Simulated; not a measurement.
Ti₂Ga under pressure: fit and missing row

Ti₂Ga, P6_3/mmc, a = 4.502 Å, c = 5.456 Å. The structure is a COD entry; whether it is the stable form wasn't checked. The program: r2SCAN, PAW, 500 eV, Γ-centred 12×12×8 mesh on 6 atoms, Gaussian smearing 0.10 eV; no spin polarisation. Cell and atoms are relaxed at each pressure, and no other structure is tried, so the rows at high pressure may lie past a change of phase.

```
V (Å³/atom) P (GPa)
     12.137    59.99
     13.493    30.00
     14.491    14.98
          ?     8.01
     15.606     2.99
     15.958     0.00
     16.354    -3.00
```

**Question.** Take V0 = 15.958 Å³/atom, fit the third-order Birch–Murnaghan form to the other rows, and predict the missing volume.

**Answer.** With the Eulerian strain f = ½[(V0/V)^(2/3) − 1] and y = P/[3f(1 + 2f)^(5/2)], the form is the line y = B0 + 1.5 B0 (B0′ − 4) f. Rows (f, y): 0.10009, 126.6; 0.05918, 127.8; 0.03320, 128.1; 0.00749, 128.2; -0.00810, 128.6. Means f = 0.03837, y = 127.86; Σ(Δf)² = 0.007382, ΣΔfΔy = -0.1251; the slope is their ratio. y = 128.5 − 16.95 f GPa, so B0 = 128.5 GPa and B0′ = 4 + 2 × (-16.95)/(3 × 128.5) = 3.91. P = 8.01 GPa is met at f = 0.01898 (y = 128.18), so V = V0 (1 + 2f)^(−3/2) = 15.091 Å³/atom. The run gave 15.091 Å³/atom, the same to the digits shown.

Timing: 7 of the runs behind this (inputs of 6 atoms) took 2 to 3.7 min of wall time each (median 2.8 min), on one thread of Intel Xeon 6975P-C (Granite Rapids) or Intel Xeon Platinum 8259CL (Skylake/Cascade Lake). For example: r2SCAN cell relaxation, 2 min. The hosts were shared, so the times are rough. The program was a development build.
